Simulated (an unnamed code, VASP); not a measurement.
Two plane-wave programs on NbH2

Contents of INCAR:

```
SYSTEM = NbH2
PREC = Accurate
ENCUT = 600
EDIFF = 1E-6
ISMEAR = 0
SIGMA = 0.1
LREAL = .False.
LASPH = .True.
NELM = 80
ALGO = Normal
ISIF = 3
LWAVE = .False.
LCHARG = .False.
GGA = PE
IBRION = 2
NSW = 100
EDIFFG = -0.01
```

File KPOINTS:

```
regular mesh
0
Gamma
  18 18 18
  0 0 0
```

Contents of POSCAR:

```
NbH2
1.0
    0.0000000000      2.2845583000      2.2845583000
    2.2845583000      0.0000000000      2.2845583000
    2.2845583000      2.2845583000      0.0000000000
Nb H
1 2
Direct
    0.0000000000      0.0000000000      0.0000000000
    0.2500000000      0.2500000000      0.2500000000
    0.7500000000      0.7500000000      0.7500000000
```

Input for the unnamed code:

```yaml
crystal:
  lattice:
    - [0.0, 2.2845583, 2.2845583]
    - [2.2845583, 0.0, 2.2845583]
    - [2.2845583, 2.2845583, 0.0]
  atoms:
    - { symbol: Nb, position: [0.0, 0.0, 0.0] }
    - { symbol: H, position: [0.25, 0.25, 0.25] }
    - { symbol: H, position: [0.75, 0.75, 0.75] }
basis:
  ecutwfc: 420
kpoints:
  mp_grid: { grid: [18, 18, 18] }
hamiltonian:
  xc: pbe
scf:
  occupations: { method: gaussian, width: 0.1 }
output:
  forces: true
  stress: true
  eigenvalues: true
  write_density: true
  write_potential: true
  elf: true
  volumetric_format: npy
relax:
  adjacent_minimum: "off"
  f_tol: 0.01
  max_steps: 80
  cell: { stress_tol: 0.05 }
```

Alike in both runs: task relaxation of cell and atoms; functional PBE; k mesh 18 × 18 × 18; occupations gaussian, width 0.1 eV; no spin polarisation.

|  | VASP | unnamed code |
| --- | --- | --- |
| version | VASP 6.6.1 | unnamed code |
| potentials or method | VASP PAW PBE potentials, release 64 (Nb_sv, H) | scalar-relativistic, plane waves, PAW |
| plane-wave cutoff (eV) | 600 | 420 |
| valence electrons in the cell | 15 | 15 |

|  | VASP | unnamed code | unnamed code less VASP |
| --- | --- | --- | --- |
| gap on the k mesh at the Fermi level, each at its own relaxed structure (eV) | none | none | - |
| relaxed volume (Å³/atom) | 7.88 | 7.90 | +0.017 |
| relaxed cell length with the largest relative difference (Å) | 3.222 | 3.224 | +0.0023 |

A gap of «none» marks a metal or a gap that the smearing closes.

How long it took:

|  | unnamed code | VASP |
| --- | --- | --- |
| wall time | 12 s | not given |
| run on | 1 thread | 1 core |
| processor | AMD EPYC 7R13 (Zen 3) | AMD EPYC 7571 |
| launch command | `dft run input.yaml --threads 1 --pin off --max-ram 2048MiB --backend cpu --events-out ev --progress --plain --runs-dir out` | `mpirun -np 1 vasp_std > vasp.out` |

Each run was timed once on a shared host, so it is rough. The unnamed code's time covers its whole relaxation, of 4 steps. The unnamed code was a development build.
